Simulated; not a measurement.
## EuSe: frozen-core PAW against all-electron methods

```xyz
2
Lattice="0.0000 2.9963 3.0890 2.9963 0.0000 3.0890 2.9963 2.9963 0.0000" Properties=species:S:1:pos:R:3 pbc="T T T"
Eu    0.0000    0.0000    0.0000
Se    2.9963    2.9963    3.0890
```

Atom numbers follow the list: Eu1, Se2.

The cell is COD entry 1537358, as deposited and not checked against the literature; nothing was relaxed. It is an old determination, and later ones may differ. The listed cell was then made from it by scaling, straining or moving an atom.

Where the f shell is localised, expect the real compound to differ from this run without U.

The magnetic state is the one reached from the start moments; no search over orders was made, so it needn't be the ground state.

No spin–orbit coupling, which matters for the heavy atoms here.

Methods: DFT, PBE, PAW with the program's default frozen-core files, scalar-relativistic; DFT, PBE, all-electron PAW with datasets made for the crystal, scalar-relativistic; DFT, PBE, all-electron LAPW, scalar-relativistic.

For PAW: a Γ-centred 10×10×10 k mesh, Fermi–Dirac smearing of 0.05 eV, cutoff 420 eV, spin-polarised from start moments Eu1 7 μB. The crystal-made all-electron datasets (AE datasets) take a cutoff of 280 eV at this cell. LAPW targets a basis error of 1 meV/atom. The runs share mesh, smearing and spin set-up. Plane-wave (PAW) pressures include the program's estimate of the Pulay term.

Stress and pressure are positive in compression.

The change that made this cell: x and y strained by -3 %, z held.

| quantity | PAW | AE datasets | LAPW |
| --- | --- | --- | --- |
| pressure (GPa) | 1.35 | 1.44 | 1.44 |
| stress xx (GPa) | 2.48 | 2.58 | 2.58 |
| stress zz (GPa) | -0.92 | -0.83 | -0.83 |
| moment of the cell (μB) | 6.978 | 6.979 | 6.979 |

PAW's pressure differs from the LAPW value by -0.10 GPa.

Cost: 3 timed runs behind this (inputs of 2 atoms) took 36 s to 2.8 min of wall time each, on one thread (processor not recorded). The program was a development build.
